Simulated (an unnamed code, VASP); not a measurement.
This is a calculation of TiAl3 for the unnamed code.

input.yaml

```yaml
crystal:
  lattice:
    - [3.95567125, 0.0, 0.0]
    - [0.0, 3.95567125, 0.0]
    - [0.0, 0.0, 3.95567125]
  atoms:
    - { symbol: Ti, position: [0.0, 0.0, 0.0] }
    - { symbol: Al, position: [0.0, 0.5, 0.5] }
    - { symbol: Al, position: [0.5, 0.0, 0.5] }
    - { symbol: Al, position: [0.5, 0.5, 0.0] }
hamiltonian:
  xc: pbesol
  pseudopotentials: { kind: paw }
kpoints:
  mp_grid: { grid: [7, 7, 7] }
scf:
  occupations: { method: fermi_dirac, width: 0.05 }
output:
  forces: true
  stress: true
  eigenvalues: true
relax:
  f_tol: 0.01
  max_steps: 40
  cell: { stress_tol: 0.05 }
```

Potentials or basis: unnamed-code PAW.

Launch:

```sh
$ dft run input.yaml --threads 2 --pin off --max-ram 5632MiB --backend cpu --events-out ev --progress --plain --runs-dir out
```

Translate it to VASP 6.6.1. Potentials there: VASP PAW PBE potentials, release 64 (Ti_sv, Al).

As run (the cutoff follows the program's own potentials):

Contents of INCAR:

```
SYSTEM = TiAl3
PREC = Accurate ; ENCUT = 600
EDIFF = 1E-6 ; ISMEAR = -1
SIGMA = 0.05 ; LREAL = .False.
LASPH = .True. ; NELM = 80
ALGO = Normal ; ISIF = 3
LWAVE = .False. ; LCHARG = .False.
GGA = PS ; IBRION = 2
NSW = 60 ; EDIFFG = -0.01
```

KPOINTS

```
Automatic mesh
0
Gamma
  7 7 7
  0 0 0
```

POSCAR

```
TiAl3
1.0
    3.9556712500      0.0000000000      0.0000000000
    0.0000000000      3.9556712500      0.0000000000
    0.0000000000      0.0000000000      3.9556712500
Ti Al
1 3
Direct
    0.0000000000      0.0000000000      0.0000000000
    0.0000000000      0.5000000000      0.5000000000
    0.5000000000      0.0000000000      0.5000000000
    0.5000000000      0.5000000000      0.0000000000
```

Potentials or basis: VASP PAW PBE potentials, release 64 (Ti_sv, Al).

Command:

```sh
$ cat potpaw_PBE.64/Ti_sv/POTCAR potpaw_PBE.64/Al/POTCAR > POTCAR
$ mpirun -np 1 vasp_std > vasp.out
```

Both were run:

|  | VASP | unnamed code | unnamed code less VASP |
| --- | --- | --- | --- |
| gap on the k mesh at the Fermi level, each at its own relaxed structure (eV) | none | none | - |
| relaxed volume (Å³/atom) | 15.41 | 15.39 | -0.017 |
| relaxed cell length with the largest relative difference (Å) | 3.950 | 3.949 | -0.0015 |

A gap of «none» marks a metal or a gap that the smearing closes.

Caveats: the PAW data sets were made with another functional, which shifts forces and pressure a little (VASP); the plane-wave basis is chosen anew once the cell has moved, so the energies of steps on either side of that aren't comparable (unnamed code); the PAW data sets come from PBE, with cores solved anew for the run's functional, which leaves a small shift of forces and pressure (unnamed code).

How long it took:

|  | unnamed code | VASP |
| --- | --- | --- |
| wall time | 2.9 s | not given |
| run on | 2 threads | 1 core |
| processor | Arm Neoverse V2 | Intel Xeon Platinum 8488C (Sapphire Rapids) |
| launch command | `dft run input.yaml --threads 2 --pin off --max-ram 5632MiB --backend cpu --events-out ev --progress --plain --runs-dir out` | `mpirun -np 1 vasp_std > vasp.out` |

Each time is that of a single run on a shared host, so it is rough. The unnamed code's time covers its whole relaxation, of 4 steps. The unnamed code was a development build. These times show the scale of the cost.
